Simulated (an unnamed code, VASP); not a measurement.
## Cross-check of SiC (Moissanite 3C) between VASP and the unnamed code

Aim: how closely do two programs agree when they are given the same cell, functional and k mesh? The cell is taken from a series of runs on this material, whose earlier steps may have relaxed, scaled, displaced or heated it; both programs get it as it stands.

Calculated with the unnamed code; plane waves, with VASP 6.6.1 beside it; LDA.

**1. Starting point**

The structure is tetragonal, space group I-4m2 (No. 119). The conventional cell has a = 3.096 Å, b = 3.096 Å, c = 4.156 Å, α = 90.00°, β = 90.00°, γ = 90.00°. Nearest to C lie 4 Si at 1.86 Å. Si has 4 C at 1.86 Å nearest. Farther neighbours are not listed.

Coordinates:

```cif
data_structure
_symmetry_space_group_name_H-M 'P 1'
_symmetry_Int_Tables_number 1
_cell_length_a 3.0185
_cell_length_b 3.0185
_cell_length_c 3.0963
_cell_angle_alpha 59.144
_cell_angle_beta 59.144
_cell_angle_gamma 61.712
_cell_volume 19.92
loop_
_atom_site_label
_atom_site_type_symbol
_atom_site_fract_x
_atom_site_fract_y
_atom_site_fract_z
_atom_site_occupancy
C1 C 0.75000 0.75000 0.75000 1
Si2 Si 0.00000 0.00000 0.00000 1
```

**2. VASP: zone-centre phonons, LDA, pair 1**

Second derivatives magnify differences that forces hide, and they need a tight electronic threshold.

Lines of VASP's logs that name or quote its potential files are left out.

INCAR

```
SYSTEM = SiC
PREC = Accurate
ENCUT = 600
EDIFF = 1E-08
NELM = 120
ISMEAR = 0
SIGMA = 0.01
LREAL = .FALSE.
ALGO = Normal
GGA = PW92
NBANDS = 10
LORBIT = 11
LWAVE = .FALSE.
LCHARG = .FALSE.
ISIF = 2
IBRION = 8
LEPSILON = .TRUE.
LASPH = .TRUE.
GGA_COMPAT = .FALSE.
EFERMI = MIDGAP
KPAR = 2
```

POSCAR

```
SiC
1.0
    0.0000000000      2.1893940592      2.0779527640
    2.1893940592      0.0000000000      2.0779527640
    2.1893940592      2.1893940592      0.0000000000
C Si
1 1
Direct
    0.7500000000      0.7500000000      0.7500000000
    0.0000000000      0.0000000000      0.0000000000
```

KPOINTS

```
Automatic mesh
0
Gamma
12 12 12
0 0 0
```

The projector-augmented-wave data sets are C and Si (LDA family, release 64).

Launch:

```
$ mpirun -np 2 vasp_std
```

Numbers of over 12 decimals in the logs are rounded to 6 here.

What it wrote:

```text
[banner, memory and clock lines left out]
running    2 mpi-ranks, on    1 nodes
 distrk:  each k-point on    1 cores,    2 groups
 distr:  one band on    1 cores,    1 groups

 POSCAR found type information on POSCAR C Si
 POSCAR found :  2 types and       2 ions
|                                                                             |
|               ----> ADVICE to this user running VASP <----                  |
|                                                                             |
|     You enforced a specific xc type in the INCAR file but a different       |
|     [... a line on the potential file left out ...]
|     I HOPE YOU KNOW WHAT YOU ARE DOING!                                     |
|                                                                             |

 LDA part: xc-table for (Slater(with rela. corr.)+PW92), standard interpolation
 POSCAR, INCAR and KPOINTS ok, starting setup
 FFT: planning ... GRIDC
 FFT: planning ... GRID_SOFT
 FFT: planning ... GRID
 WAVECAR not read
 entering main loop
       N       E                     dE             d eps       ncg     rms          rms(c)
DAV:   1     0.398343842760E+01    0.39834E+01   -0.43925E+03  3372   0.766E+02
DAV:   2    -0.180886462253E+02   -0.22072E+02   -0.21197E+02  4280   0.119E+02
DAV:   3    -0.187754120754E+02   -0.68677E+00   -0.68551E+00  3846   0.184E+01
DAV:   4    -0.187785432722E+02   -0.31312E-02   -0.31309E-02  3718   0.155E+00
DAV:   5    -0.187785589311E+02   -0.15659E-04   -0.15659E-04  3844   0.100E-01    0.946E+00
DAV:   6    -0.167246444393E+02    0.20539E+01   -0.76061E+00  3424   0.134E+01    0.417E+00
DAV:   7    -0.166438041226E+02    0.80840E-01   -0.41758E-01  3854   0.403E+00    0.185E+00
DAV:   8    -0.166232616213E+02    0.20543E-01   -0.27573E-02  3484   0.108E+00    0.178E-01
DAV:   9    -0.166228985009E+02    0.36312E-03   -0.18113E-03  3976   0.250E-01    0.952E-02
DAV:  10    -0.166229117499E+02   -0.13249E-04   -0.10956E-04  3456   0.706E-02    0.322E-02
DAV:  11    -0.166229121990E+02   -0.44917E-06   -0.26161E-06  3910   0.114E-02    0.141E-02
DAV:  12    -0.166229119780E+02    0.22105E-06   -0.69368E-07  3406   0.430E-03    0.576E-04
DAV:  13    -0.166229119771E+02    0.85902E-09   -0.30807E-08  3598   0.119E-03
   1 F= -.16622912E+02 E0= -.16622912E+02  d E =0.000000E+00
 Linear response reoptimize wavefunctions to high precision
DAV:   1    -0.166229119776E+02   -0.42667E-09   -0.38656E-10  2170   0.141E-04
DAV:   2    -0.166229119775E+02    0.10800E-10   -0.15393E-11  1688   0.346E-05
 Linear response G [H, r] |phi>, progress :
  Direction:   1
       N       E                     dE             d eps       ncg     rms
RMM:   1    -0.376632853640E+02   -0.37663E+02   -0.24423E+01  8418   0.427E+01
RMM:   2    -0.308353092690E+02    0.68280E+01   -0.23825E+00  5227   0.110E+01
RMM:   3    -0.308198713092E+02    0.15438E-01   -0.31071E-02  5372   0.106E+00
RMM:   4    -0.308189834066E+02    0.88790E-03   -0.11903E-03  5634   0.121E-01
RMM:   5    -0.308189032467E+02    0.80160E-04   -0.10796E-04  5586   0.156E-02
RMM:   6    -0.308188941749E+02    0.90718E-05   -0.12144E-05  5837   0.218E-03
RMM:   7    -0.308188934261E+02    0.74882E-06   -0.53367E-06  5451   0.377E-04
RMM:   8    -0.308188933386E+02    0.87572E-07   -0.72750E-07  4741   0.129E-04
RMM:   9    -0.308188933623E+02   -0.23794E-07   -0.15347E-07  3964   0.102E-04
RMM:  10    -0.308188933634E+02   -0.10734E-08    0.43352E-07  3581   0.102E-04
RMM:  11    -0.308188933601E+02    0.32950E-08    0.25505E-06  2900   0.103E-04
RMM:  12    -0.308188933507E+02    0.94572E-08    0.35836E-06  2129   0.101E-04
 Linear response G [H, r] |phi>, progress :
  Direction:   2
       N       E                     dE             d eps       ncg     rms
RMM:   1    -0.317933679221E+02   -0.31793E+02    0.77386E+00  8343   0.409E+01
RMM:   2    -0.272522494170E+02    0.45411E+01   -0.18521E+00  5172   0.984E+00
RMM:   3    -0.272452931826E+02    0.69562E-02   -0.26757E-02  5357   0.949E-01
RMM:   4    -0.272444205175E+02    0.87267E-03   -0.11688E-03  5618   0.108E-01
RMM:   5    -0.272443371086E+02    0.83409E-04   -0.11042E-04  5635   0.141E-02
RMM:   6    -0.272443277036E+02    0.94050E-05   -0.11935E-05  5841   0.200E-03
RMM:   7    -0.272443266801E+02    0.10235E-05   -0.21001E-06  5396   0.364E-04
RMM:   8    -0.272443265366E+02    0.14346E-06   -0.23186E-07  4701   0.135E-04
RMM:   9    -0.272443265580E+02   -0.21389E-07   -0.14042E-06  3997   0.109E-04
RMM:  10    -0.272443265582E+02   -0.16330E-09   -0.70846E-06  3662   0.109E-04
RMM:  11    -0.272443265605E+02   -0.23175E-08   -0.10058E-05  2937   0.109E-04
RMM:  12    -0.272443265652E+02   -0.46370E-08    0.11851E-06  2229   0.108E-04
 Linear response G [H, r] |phi>, progress :
  Direction:   3
       N       E                     dE             d eps       ncg     rms
[...]
RMM:   5    -0.293888009952E+00   -0.14088E-08    0.11016E-10  5042   0.232E-04
 change of polarisation eV/A/(eV/A) component  2 :     0.215     0.588    -0.104
 dielectric tensor                  component  2 :     1.951     6.339    -0.941
 Linear response to external field (no local field effect), progress :
  Direction:   3
       N       E                     dE             d eps       ncg     rms          rms(c)
[...]
Linear response to external field, progress :
  Direction:   3
       N       E                     dE             d eps       ncg     rms          rms(c)
RMM:   1    -0.329045186576E+00   -0.32905E+00   -0.12972E+00 12794   0.248E+00
RMM:   2    -0.337696046888E+00   -0.86509E-02   -0.25585E-03  8954   0.363E-01    0.835E-01
RMM:   3    -0.328227736459E+00    0.94683E-02   -0.48062E-03  8941   0.414E-01    0.484E-01
RMM:   4    -0.336459138811E+00   -0.82314E-02   -0.55599E-03  8988   0.448E-01    0.779E-02
RMM:   5    -0.338545387745E+00   -0.20862E-02   -0.11971E-04  9057   0.810E-02    0.855E-03
RMM:   6    -0.338618963395E+00   -0.73576E-04   -0.10335E-06  9395   0.796E-03    0.434E-03
RMM:   7    -0.338662601222E+00   -0.43638E-04   -0.65736E-08  9343   0.203E-03    0.257E-04
RMM:   8    -0.338665840928E+00   -0.32397E-05   -0.34996E-09  9929   0.384E-04    0.110E-04
RMM:   9    -0.338665163010E+00    0.67792E-06   -0.70838E-10  8246   0.135E-04    0.183E-05
RMM:  10    -0.338665295625E+00   -0.13262E-06    0.68733E-10  5153   0.314E-05    0.744E-06
 change of polarisation eV/A/(eV/A) component  3 :     0.194     0.068     0.641
 dielectric tensor                  component  3 :     1.759     0.622     6.819
 Linear response DOF=           4
 Linear response progress:
  Degree of freedom:   1/  4
       N       E                     dE             d eps       ncg     rms          rms(c)
RMM:   1    -0.127634586120E+00   -0.12763E+00    0.55860E-02 21261   0.210E+00
RMM:   2    -0.124244145227E+00    0.33904E-02   -0.25073E-03 14581   0.411E-01    0.217E-01
RMM:   3    -0.124207672475E+00    0.36473E-04   -0.85015E-04 14313   0.182E-01    0.107E-01
RMM:   4    -0.125299303327E+00   -0.10916E-02   -0.66506E-04 14529   0.153E-01    0.191E-02
RMM:   5    -0.125275460047E+00    0.23843E-04   -0.84674E-06 15318   0.220E-02    0.192E-03
RMM:   6    -0.125285797533E+00   -0.10337E-04   -0.12227E-07 15762   0.257E-03    0.914E-04
RMM:   7    -0.125281237260E+00    0.45603E-05   -0.63737E-09 15731   0.493E-04    0.996E-05
RMM:   8    -0.125281960107E+00   -0.72285E-06   -0.16989E-09 16021   0.105E-04    0.293E-05
RMM:   9    -0.125281915744E+00    0.44363E-07   -0.23912E-09 16535   0.279E-05    0.347E-06
RMM:  10    -0.125281933251E+00   -0.17508E-07   -0.10964E-08 16051   0.800E-06    0.203E-06
RMM:  11    -0.125281931771E+00    0.14806E-08   -0.56368E-09 12596   0.533E-06    0.149E-07
 first order change of Fermi-energy   0.44824E-04
 force on displaced ion       1 direction 1 : -20.537  -0.000  -0.000
 Born effective charge ion    1 direction 1 :  -2.772   0.000   0.000
 Linear response progress:
  Degree of freedom:   2/  4
       N       E                     dE             d eps       ncg     rms          rms(c)
RMM:   1    -0.127657576915E+00   -0.12766E+00    0.45622E-02 12204   0.207E+00
RMM:   2    -0.124410620714E+00    0.32470E-02   -0.24361E-03  8538   0.403E-01    0.209E-01
RMM:   3    -0.124440547346E+00   -0.29927E-04   -0.78477E-04  8415   0.176E-01    0.103E-01
RMM:   4    -0.125522349348E+00   -0.10818E-02   -0.58581E-04  8454   0.146E-01    0.187E-02
RMM:   5    -0.125514618027E+00    0.77313E-05   -0.81189E-06  8940   0.215E-02    0.168E-03
RMM:   6    -0.125521986145E+00   -0.73681E-05   -0.88546E-08  9244   0.231E-03    0.829E-04
RMM:   7    -0.125518029889E+00    0.39563E-05   -0.50802E-09  9203   0.481E-04    0.948E-05
RMM:   8    -0.125518650831E+00   -0.62094E-06   -0.30661E-10  9364   0.963E-05    0.277E-05
RMM:   9    -0.125518561779E+00    0.89053E-07    0.61983E-10  9644   0.275E-05    0.287E-06
RMM:  10    -0.125518580724E+00   -0.18945E-07    0.20330E-10  9282   0.732E-06    0.155E-06
RMM:  11    -0.125518578877E+00    0.18465E-08   -0.25038E-09  7312   0.507E-06    0.175E-07
 first order change of Fermi-energy   0.81701E-03
 force on displaced ion       1 direction 3 :  -0.000  -0.000 -19.875
 Born effective charge ion    1 direction 3 :   0.000   0.000  -2.673
 Linear response progress:
  Degree of freedom:   3/  4
       N       E                     dE             d eps       ncg     rms          rms(c)
RMM:   1    -0.168652501961E-01   -0.16865E-01   -0.81462E-03 22878   0.891E-01
RMM:   2    -0.146233172722E-01    0.22419E-02   -0.63452E-04 14699   0.198E-01    0.138E-01
RMM:   3    -0.145346028608E-01    0.88714E-04   -0.57667E-05 14999   0.514E-02    0.780E-02
RMM:   4    -0.146283960723E-01   -0.93793E-04   -0.53841E-05 15085   0.497E-02    0.954E-03
RMM:   5    -0.146205603159E-01    0.78358E-05   -0.13097E-06 15384   0.807E-03    0.135E-03
RMM:   6    -0.146185399329E-01    0.20204E-05    0.84859E-10 15687   0.756E-04    0.675E-04
RMM:   7    -0.146171906093E-01    0.13493E-05    0.19423E-09 15765   0.254E-04    0.828E-05
RMM:   8    -0.146172701374E-01   -0.79528E-07    0.67357E-10 16522   0.444E-05    0.223E-05
RMM:   9    -0.146172936188E-01   -0.23481E-07   -0.10941E-09 16251   0.144E-05    0.299E-06
RMM:  10    -0.146172868705E-01    0.67483E-08    0.19289E-09 15783   0.454E-06    0.120E-06
 first order change of Fermi-energy   0.15539E-04
 force on displaced ion       2 direction 1 : -20.539   0.000  -0.000
 Born effective charge ion    2 direction 1 :   2.770   0.000   0.000
 Linear response progress:
  Degree of freedom:   4/  4
       N       E                     dE             d eps       ncg     rms          rms(c)
RMM:   1    -0.157865831721E-01   -0.15787E-01   -0.83222E-03 13069   0.846E-01
RMM:   2    -0.140168661829E-01    0.17697E-02   -0.54058E-04  8583   0.182E-01    0.130E-01
RMM:   3    -0.139115485193E-01    0.10532E-03   -0.42050E-05  8752   0.454E-02    0.741E-02
RMM:   4    -0.139682769138E-01   -0.56728E-04   -0.41750E-05  8799   0.456E-02    0.831E-03
RMM:   5    -0.139590422328E-01    0.92347E-05   -0.12373E-06  8941   0.760E-03    0.129E-03
RMM:   6    -0.139565681392E-01    0.24741E-05   -0.96052E-09  9163   0.766E-04    0.598E-04
RMM:   7    -0.139551776303E-01    0.13905E-05   -0.75294E-10  9200   0.238E-04    0.816E-05
RMM:   8    -0.139552511026E-01   -0.73472E-07    0.21320E-10  9608   0.399E-05    0.172E-05
RMM:   9    -0.139552718892E-01   -0.20787E-07    0.32241E-09  9498   0.132E-05    0.359E-06
RMM:  10    -0.139552649226E-01    0.69666E-08    0.29620E-09  9000   0.391E-06    0.829E-07
 first order change of Fermi-energy   0.17009E-03
 force on displaced ion       2 direction 3 :   0.000   0.000 -19.874
 Born effective charge ion    2 direction 3 :   0.000   0.000   2.672
 Born effective charges drift removed
 Linear response finished
```

From OUTCAR (step 2):

```text
ion  position               nearest neighbor table
   1  0.750  0.750  0.750-   2 1.86   2 1.86   2 1.86   2 1.86
   2  0.000  0.000  0.000-   1 1.86   1 1.86   1 1.86   1 1.86

  LATTYP: Found a body centered tetragonal cell.
 ALAT       =     3.0962707719
 C/A-ratio  =     1.3422293572

 Subroutine GETGRP returns: Found  8 space group operations
 (whereof  8 operations were pure point group operations)

The static configuration has the point symmetry D_2d.

 Found    163 irreducible k-points:

   k-points           NKPTS =    163   k-points in BZ     NKDIM =    163   number of bands    NBANDS=     10

   dimension x,y,z NGX =    24 NGY =   24 NGZ =   28
   dimension x,y,z NGXF=    48 NGYF=   48 NGZF=   56

   ENCUT  =  600.0 eV  44.10 Ry    6.64 a.u.   6.03  6.03  6.18*2*pi/ulx,y,z

   NELECT =       8.0000    total number of electrons

 k-points in reciprocal lattice and weights: Automatic mesh
   0.00000000  0.00000000  0.00000000       0.001
   0.08333333  0.00000000  0.00000000       0.005
   0.16666667  0.00000000  0.00000000       0.005
   0.25000000  0.00000000  0.00000000       0.005
   0.33333333  0.00000000  0.00000000       0.005
   0.41666667  0.00000000  0.00000000       0.005
   0.50000000  0.00000000  0.00000000       0.002
   0.08333333  0.08333333  0.00000000       0.001
   0.16666667  0.08333333  0.00000000       0.005
[...]
-0.33333333  0.16666667  0.50000000       0.002
  -0.25000000  0.25000000  0.50000000       0.001

 average (electrostatic) potential at core
       1 -48.4880       2 -81.4202

  Total       -0.0080059     -0.0080059      1.5041200      0.0000000     -0.0000000     -0.0000000
  in kB       -0.6438863     -0.6438863    120.9705117      0.0000000     -0.0000000     -0.0000000
  external PRESSURE =      39.8942463 kB  Pullay stress =       0.0000000 kB

  energy-cutoff  :      600.00
  volume of cell :       19.92
      direct lattice vectors                 reciprocal lattice vectors
     0.000000000  2.189394059  2.077952764    -0.228373690  0.228373690  0.240621447
     2.189394059  0.000000000  2.077952764     0.228373690 -0.228373690  0.240621447
     2.189394059  2.189394059  0.000000000     0.228373690  0.228373690 -0.240621447

 POSITION                                       TOTAL-FORCE (eV/Angst)
 -----------------------------------------------------------------------------------
      3.28409      3.28409      3.11693         0.000000      0.000000     -0.000000
      0.00000      0.00000      0.00000        -0.000000     -0.000000      0.000000
 -----------------------------------------------------------------------------------
    total drift:                               -0.000000     -0.000000     -0.000000

 MACROSCOPIC STATIC DIELECTRIC TENSOR (including local field effects in DFT)
 ------------------------------------------------------
           6.981052    -0.000000    -0.000000
          -0.000000     6.981052    -0.000000
           0.000000     0.000000     6.818607
 ------------------------------------------------------

 PIEZOELECTRIC TENSOR (including local field effects)  for field in x, y, z        (C/m^2)
          XX          YY          ZZ          XY          YZ          ZX
  --------------------------------------------------------------------------------
  x     0.00000     0.00000     0.00000     0.00000     0.97503     0.00000
  y     0.00000     0.00000     0.00000     0.00000     0.00000     0.97503
  z     0.00000     0.00000     0.00000     1.01955     0.00000     0.00000

 BORN EFFECTIVE CHARGES (including local field effects) (in |e|, cummulative output)
 ---------------------------------------------------------------------------------
 ion    1
    1    -2.77151     0.00000     0.00000
    2     0.00000    -2.77151     0.00000
    3     0.00000     0.00000    -2.67245
 ion    2
    1     2.77151     0.00000    -0.00000
    2    -0.00000     2.77151     0.00000
    3     0.00000     0.00000     2.67245

 Eigenvectors and eigenvalues of the dynamical matrix
 ----------------------------------------------------

   1 f  =   24.425709 THz   153.471258 2PiTHz  814.753963 cm-1   101.016571 meV
             X         Y         Z           dx          dy          dz
      3.284091  3.284091  3.116929    -0.836912    0.000000    0.000000
      0.000000  0.000000  0.000000     0.547338    0.000000    0.000000

   2 f  =   24.425709 THz   153.471258 2PiTHz  814.753963 cm-1   101.016571 meV
             X         Y         Z           dx          dy          dz
      3.284091  3.284091  3.116929     0.000000    0.836912   -0.000000
      0.000000  0.000000  0.000000     0.000000   -0.547338    0.000000

   3 f  =   24.028431 THz   150.975085 2PiTHz  801.502187 cm-1    99.373561 meV
             X         Y         Z           dx          dy          dz
      3.284091  3.284091  3.116929     0.000000   -0.000000   -0.836936
      0.000000  0.000000  0.000000     0.000000   -0.000000    0.547301

   4 f/i=    0.000450 THz     0.002825 2PiTHz    0.014999 cm-1     0.001860 meV
             X         Y         Z           dx          dy          dz
      3.284091  3.284091  3.116929     0.000000    0.000000    0.547301
      0.000000  0.000000  0.000000     0.000000    0.000000    0.836936

   5 f/i=    0.000609 THz     0.003825 2PiTHz    0.020308 cm-1     0.002518 meV
             X         Y         Z           dx          dy          dz
      3.284091  3.284091  3.116929     0.000000    0.547338   -0.000000
      0.000000  0.000000  0.000000     0.000000    0.836912   -0.000000

   6 f/i=    0.000609 THz     0.003825 2PiTHz    0.020308 cm-1     0.002518 meV
             X         Y         Z           dx          dy          dz
      3.284091  3.284091  3.116929    -0.547338    0.000000    0.000000
      0.000000  0.000000  0.000000    -0.836912    0.000000    0.000000

 MACROSCOPIC STATIC DIELECTRIC TENSOR IONIC CONTRIBUTION
 ------------------------------------------------------
           3.397264    -0.000000    -0.000000
          -0.000000     3.397264     0.000000
          -0.000000     0.000000     3.264191
 ------------------------------------------------------

 ELASTIC MODULI CONTR FROM IONIC RELAXATION (kBar)
 Direction    XX          YY          ZZ          XY          YZ          ZX
 --------------------------------------------------------------------------------
 XX           0.0000      0.0000      0.0000      0.0000      0.0000      0.0000
 YY           0.0000      0.0000      0.0000      0.0000      0.0000      0.0000
 ZZ           0.0000      0.0000      0.0000      0.0000      0.0000      0.0000
 XY           0.0000      0.0000      0.0000   -351.8784      0.0000      0.0000
 YZ           0.0000      0.0000      0.0000      0.0000   -325.5096      0.0000
 ZX           0.0000      0.0000      0.0000      0.0000      0.0000   -319.8484
 --------------------------------------------------------------------------------

 PIEZOELECTRIC TENSOR IONIC CONTR  for field in x, y, z        (C/m^2)
          XX          YY          ZZ          XY          YZ          ZX
  --------------------------------------------------------------------------------
  x     0.00000     0.00000     0.00000     0.00000    -0.98951     0.00000
  y     0.00000     0.00000     0.00000     0.00000     0.00000    -0.98086
  z     0.00000     0.00000     0.00000    -1.00845     0.00000     0.00000
```

The gap is read on the k-mesh alone, so it is an upper bound where the band edges lie off the mesh.

(Part 1 of 2 ends here.)

[Lines on the potential files, build, host, timing and source positions are cut from VASP's logs without a mark.]

[Logs are printed without paths, hosts, clocks, repeated set-up lines and the standing remarks that a program may print on its own settings, such as how far it seeks lower states.]

[Hosts, paths, dates, database ids (printed as entryN), source tags and the programs' standing remarks are cut or masked in the printed files.]

[VASP runs that did not converge can be left out without a line of their own.]
